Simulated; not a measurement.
Pressure coefficients of CsCl

```xyz
2
Lattice="0.0000 3.5100 3.5100 3.5100 0.0000 3.5100 3.5100 3.5100 0.0000" Properties=species:S:1:pos:R:3 pbc="T T T"
Cs    0.0000    0.0000    0.0000
Cl    3.5100    3.5100    3.5100
```

The cell is COD entry 9008620, as deposited and not checked against the literature; nothing was relaxed.

Spin–orbit coupling is left out, though it moves levels of the heavy atoms by tenths of an eV or more.

Theory: DFT, PBE, all-electron LAPW, scalar-relativistic.

Sampling and basis: a Γ-centred 6×6×6 k mesh, Fermi–Dirac smearing of 0.02 eV, basis error target 0.5 meV/atom, no spin polarisation.

The cell is scaled evenly with fractional coordinates held. Semilocal gaps are too small, but their slopes carry over better.

| V/V(cell) | P (GPa) | gap on the k mesh (eV) |
| --- | --- | --- |
| 0.9500 | 1.12 | 5.034 |
| 0.9750 | 0.69 | 4.976 |
| 1.0000 | 0.32 | 4.906 |
| 1.0250 | 0.00 | 4.838 |

(1) From the rows at 0.9750 and 1.0250, what is the bulk modulus at the cell's volume?

(2) What are the gap's volume deformation potential and pressure coefficient?

(3) Predict the row at V/V(cell) = 1.0500. How far is a linear estimate of P off?

## Answers

(1) B = −ΔP/Δln V = −[(0.00) − (0.69)]/0.05001 = 13.8 GPa.

(2) dEg/dln V = (4.838 − 4.976)/0.05001 = -2.76 eV, and dEg/dP = −(dEg/dln V)/B = 200 meV/GPa: pressure widens the gap.

(3) P = -0.28 GPa, gap 4.773 eV. The linear estimate P(cell) − B ln(V/V(cell)) = -0.35 GPa misses by 0.07 GPa, since the modulus falls on expansion.

Time and hardware: 5 timed runs behind this (inputs of 2 atoms) took 2.9 to 5.9 s of wall time each (median 2.9 s), on one thread (processor not recorded). The program was a development build.
